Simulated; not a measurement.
SiC (F-43m): LDA against PBEsol and r²SCAN

```yaml
crystal:
  lattice:
    - [0.00000, 2.16449, 2.16449]
    - [2.16449, 0.00000, 2.16449]
    - [2.16449, 2.16449, 0.00000]
  atoms:
    - { symbol: Si, position: [0.00000, 0.00000, 0.00000] }
    - { symbol: C, position: [0.75000, 0.75000, 0.75000] }
```

This cell (10.14 Å³ an atom) was relaxed by PAW under LDA, and each functional gets its own cell relaxed so. Quantity: harmonic phonons by finite displacements (no LO-TO term; negative means unstable), on a 2×2×2 q mesh.

Runs: (1) LDA, all-electron LAPW, scalar-relativistic; k mesh 10×10×10, fixed occupations, basis error target 1 meV/atom. (2) PBEsol, all-electron LAPW, scalar-relativistic; k mesh 10×10×10, fixed occupations, basis error target 1 meV/atom. (3) r²SCAN, all-electron LAPW, scalar-relativistic; k mesh 8×8×8, fixed occupations, basis error target 0.5 meV/atom.

Under LDA: highest mode = 839 cm⁻¹, lowest at L = 259 cm⁻¹, lowest at X = 365 cm⁻¹, highest at Γ = 798 cm⁻¹.

Which way does PBEsol move the volume, and by how much?

a = 4.357 Å, 10.34 Å³ an atom: 1.9 % larger.

What does PBEsol give for these quantities?

```tsv
quantity	LDA	PBEsol	change
highest mode	839 cm⁻¹	823 cm⁻¹	-2 %
lowest at L	259 cm⁻¹	255 cm⁻¹	-2 %
lowest at X	365 cm⁻¹	358 cm⁻¹	-2 %
highest at Γ	798 cm⁻¹	786 cm⁻¹	-1 %
```

Which way does r²SCAN move the volume, and by how much?

a = 4.356 Å, 10.33 Å³ an atom: 1.9 % larger.

What does r²SCAN give for these quantities?

| quantity | LDA | r²SCAN | change |
| --- | --- | --- | --- |
| highest mode | 839 cm⁻¹ | 843 cm⁻¹ | under 1 % |
| lowest at L | 259 cm⁻¹ | 272 cm⁻¹ | +5 % |
| lowest at X | 365 cm⁻¹ | 378 cm⁻¹ | +4 % |
| highest at Γ | 798 cm⁻¹ | 797 cm⁻¹ | under 1 % |

Wall-clock times, where recorded: PBEsol phonon run, 74 s on 2 threads of AMD EPYC 9R45 (Zen 5); LDA phonon run, 2.3 min on 2 threads of Intel Xeon 6975P-C (Granite Rapids); r2SCAN phonon run, 3.3 min on 2 threads of Arm Neoverse V2. Launch command: `dft run input.yaml --threads 2 --pin off --max-ram 5120MiB --backend cpu --events-out ev --progress --plain --runs-dir out`. Each time covers all that its run computed. The hosts were shared, so the times are rough. The program was a development build.
